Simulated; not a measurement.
## CdAg under strains and displacements

Computed with DFT PBE, scalar-relativistic, plane waves, PAW.

Settings: cutoff 420 eV, Γ-centred mesh 12×12×12 on the computed 2-atom cell, Gaussian smearing of 0.10 eV; no spin polarisation.

Reference cell:

```
CELL_PARAMETERS angstrom
3.33000 0.00000 0.00000
0.00000 3.33000 0.00000
0.00000 0.00000 3.33000
ATOMIC_POSITIONS crystal
Cd 0.50000 0.50000 0.50000
Ag 0.00000 0.00000 0.00000
```

Each variant moves atoms of this cell by the vectors given, if any (Å), and then applies a symmetric strain (tensor components, Cartesian axes). The reference cell isn't relaxed at this level. Energies are per atom at zero smearing, counted from the lowest variant. Pressure is positive in compression.

1. no strain; moves: Ag2 (0.000, 0.000, 0.090)
2. strain (xx yy zz yz xz xy, %) 2.45 2.45 2.45 0.00 0.00 0.00
3. strain (xx yy zz yz xz xy, %) -0.73 -0.73 -0.73 0.00 0.00 0.00
4. strain (xx yy zz yz xz xy, %) -0.66 -0.66 -0.66 0.00 0.00 0.00
5. strain (xx yy zz yz xz xy, %) -2.39 -2.39 -2.39 0.00 0.00 0.00

```csv
variant,ΔE (meV/atom),P (GPa),largest force (eV/Å),space group
1,18.3,4.71,0.34,P4mm
2,0.0,-1.48,0.00,Pm-3m
3,24.5,6.72,0.00,Pm-3m
4,22.9,6.48,0.00,Pm-3m
5,78.9,13.12,0.00,Pm-3m
```

Time and hardware: 5 timed runs behind this (PBE single point; inputs of 2 atoms) needed 5 to 29 s of wall time each (median 5.8 s), on one thread (processor not recorded). Launch command: `dft run input.yaml --threads 1 --pin off --max-ram 1331MiB --backend cpu --events-out ev --progress --plain --runs-dir out`. The program was a development build.
